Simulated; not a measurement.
Crystal: CuTe.

```
CELL_PARAMETERS angstrom
3.15500 0.00000 0.00000
0.00000 4.09200 0.00000
0.00000 0.00000 6.95600
ATOMIC_POSITIONS crystal
Te 0.50000 0.50000 0.77870
Te 0.00000 0.00000 0.22130
Cu 0.50000 0.00000 0.54730
Cu 0.00000 0.50000 0.45270
```

Base run:

```yaml
Program: an electronic-structure code
Functional: PBEsol
Potentials_or_basis: all-electron LAPW, scalar-relativistic
Cutoff: 269 eV
Density_cutoff: 1077 eV
Basis_error_allowed: 0.002 eV/atom
k_mesh: 8 × 7 × 4
Occupations: fermi-dirac, width 0.05 eV
Spin: no spin polarisation
Hubbard_terms: Cu d U = 8 eV
```

Its results: pressure -1.3 GPa; largest force 0.123 eV/Å.

Problem. The run is repeated on the same cell with these changes: hubbard terms from Cu d U = 8 eV to none. What comes out?

Solution. Pressure -2.7 GPa; largest force 0.281 eV/Å.

Caveats: this functional lacks dispersion, which binds the layers, so the pressure and a relaxed spacing across them are unreliable; U is the effective U less J, on atomic orbitals that reach past the spheres (some runs); U without spin polarisation on a metal has little footing (some runs); the U is typed as a test and isn't derived for this compound (some runs).

Not every run made on this cell is shown here.

Run times: of two timed runs behind this (inputs of 4 atoms), the shorter needed 44 s of wall time and the longer 91 s, on 2 threads of Arm Neoverse V2 or Intel Xeon at 2.5 GHz (Skylake/Cascade Lake). Of these: PBEsol band structure, 44 s. The hosts were shared, and the program was a development build.
